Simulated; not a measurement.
**PbBrF: frozen normal mode**

The calculation used DFT PBE+D3(BJ), scalar-relativistic, plane waves, PAW. Cutoff 420 eV, Γ-centred 6×6×4 k-points, Gaussian smearing of 0.05 eV. Spin–orbit coupling is left out, which can shift energies with elements as heavy as these. No spin polarisation. Energies are free energies at this smearing, counted from the undisturbed cell; pressure is positive in compression.

Reference structure (relaxed at this level; it needn't be the usual structure):

```
CELL_PARAMETERS angstrom
4.18799 0.00000 0.00000
0.00000 4.18799 0.00000
0.00000 0.00000 7.61857
ATOMIC_POSITIONS crystal
Pb 0.00000 0.50000 0.19472
Pb 0.50000 0.00000 0.80528
Br 0.00000 0.50000 0.64636
Br 0.50000 0.00000 0.35364
F 0.50000 0.50000 0.00000
F 0.00000 0.00000 0.00000
```

A zone-centre mode of this cell is frozen in: each atom moves by x times its row below, so x is the largest displacement.
```
atom ux uy uz
 Pb1   0.707   0.707  0.000
 Pb2  -0.707  -0.707  0.000
 Br3  -0.139  -0.139  0.000
 Br4   0.139   0.139  0.000
  F5  -0.067   0.067  0.000
  F6   0.067  -0.067  0.000
```

```tsv
x (Å)	ΔE (meV/cell)	force along the mode (eV/Å)	pressure (GPa)
-0.1200	18.5	0.32	0.3
-0.0600	4.5	0.15	0.1
0.0000	0.0	0.00	0.0
0.0150	0.3	-0.04	0.0
0.0300	1.1	-0.08	0.0
0.0450	2.5	-0.11	0.0
0.0750	7.1	-0.19	0.1
0.0900	10.3	-0.23	0.2
0.1050	14.1	-0.27	0.2
```

By symmetry 0.1200 repeats -0.1200, -0.0900 repeats 0.0900, 0.0600 repeats -0.0600, -0.0300 repeats 0.0300 in energy, with the opposite slope along the path.

Cost: 9 runs of about 3.2 core-minutes in all, on Arm Neoverse N1 (shared hosts).